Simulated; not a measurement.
**Pressure against volume: Th**

```cif
data_structure
_symmetry_space_group_name_H-M 'P 1'
_symmetry_Int_Tables_number 1
_cell_length_a 3.5594
_cell_length_b 3.5594
_cell_length_c 3.5594
_cell_angle_alpha 109.471
_cell_angle_beta 109.471
_cell_angle_gamma 109.471
_cell_volume 34.71
loop_
_atom_site_label
_atom_site_type_symbol
_atom_site_fract_x
_atom_site_fract_y
_atom_site_fract_z
_atom_site_occupancy
Th1 Th 0.00000 0.00000 0.00000 1
```

The runs use the primitive cell with vectors (-2.055, 2.055, 2.055), (2.055, -2.055, 2.055), (2.055, 2.055, -2.055) Å, to which the k mesh refers.

Conventional cell: a = 4.110 Å, b = 4.110 Å, c = 4.110 Å, α = 90.00°, β = 90.00°, γ = 90.00°. Around Th (atom 1) lie 8 Th at 3.56 Å.

The cell comes from COD entry 9008553, which wasn't checked; take it as a given geometry.

No spin–orbit coupling, which matters for the heavy atoms here.

All numbers are computed: DFT, PBE, all-electron LAPW, scalar-relativistic; DFT, PBE, PAW with the program's default frozen-core files, scalar-relativistic.

For LAPW: a Γ-centred 14×14×14 k mesh, Fermi–Dirac smearing of 0.03 eV, basis error target 1 meV/atom, no spin polarisation. PAW takes a cutoff of 420 eV at this cell. The runs share mesh, smearing and spin set-up. Plane-wave (PAW) pressures include the program's estimate of the Pulay term.

The cell above is scaled evenly, with fractional coordinates and shape held.

| V/V(cell) | V (Å³/atom) | P, LAPW (GPa) | P, PAW (GPa) | free energy over the lowest listed, PAW (meV/atom) |
| --- | --- | --- | --- | --- |
| 0.9500 | 32.978 | -0.88 | -0.94 | 0.0 |
| 0.9750 | 33.845 | -2.14 | -2.20 | 8.6 |
| 1.0000 | 34.713 | -3.28 | -3.34 | 23.6 |
| 1.0250 | 35.581 | -4.34 | -4.40 | 44.7 |
| 1.0500 | 36.449 | -5.33 | -5.38 | 71.2 |

Time and hardware: 10 timed runs behind this took 2.7 to 12 s of wall time each (median 6.6 s), on one thread of Intel Xeon Platinum 8488C (Sapphire Rapids), where recorded. Launch command of the longest: `dft run input.yaml --threads 1 --pin off --max-ram 2048MiB --backend cpu --events-out ev --progress --plain --runs-dir out`. Some hosts were shared with other jobs. The program was a development build.
